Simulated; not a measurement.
## One structure, 3 elements: BeSe, MgSe, CaSe

Plane-wave DFT with scalar-relativistic PAW potentials, cutoff 420 eV, Γ-centred meshes chosen by cell and gap, Gaussian smearing with energies taken to zero width. Every cell was relaxed (cell and atoms) in a run of its own, within the symmetry of its start. Functional: PBE.

All members share space group F-43m and the same sites; only the element on one set of sites changes (Be, Mg, Ca). Members needn't be the stable form of their composition. Energies over the elements, where given, are against the elements' standard states in the same functional (H₂, N₂, O₂ and halogens uncorrected, Hg as a solid). The first member:

Space group F-43m (No. 216). a = 5.178 Å, b = 5.178 Å, c = 5.178 Å, α = 90.00°, β = 90.00°, γ = 90.00°
```
atom site symmetry x y z
  Be    4a      -43m  0.0000  0.0000  0.0000
  Se    4d      -43m  0.2500  0.2500  0.7500
```

Q: How do size, gap and binding change down the group?

A:
```tsv
compound	V (Å³/atom)	a (Å)	gap on mesh (eV)	energy over elements (eV/atom)
BeSe	17.35	5.178	2.67	-0.797
MgSe	26.93	5.995	2.54	-1.256
CaSe	35.74	6.588	3.17	-1.773
```

Over the series the volume grows at each step down the group; the gap has no steady trend; binding against the elements strengthens.

Run times: 7 timed runs behind this took 3.8 to 19 s of wall time each (median 5.3 s), on one thread of Arm Neoverse N1 or Intel Xeon 6975P-C (Granite Rapids), where recorded. Launch command of the longest: `dft run input.yaml --threads 1 --pin off --max-ram 1228MiB --backend cpu --events-out ev --progress --plain --runs-dir out`. Some hosts were shared, and the program was a development build.
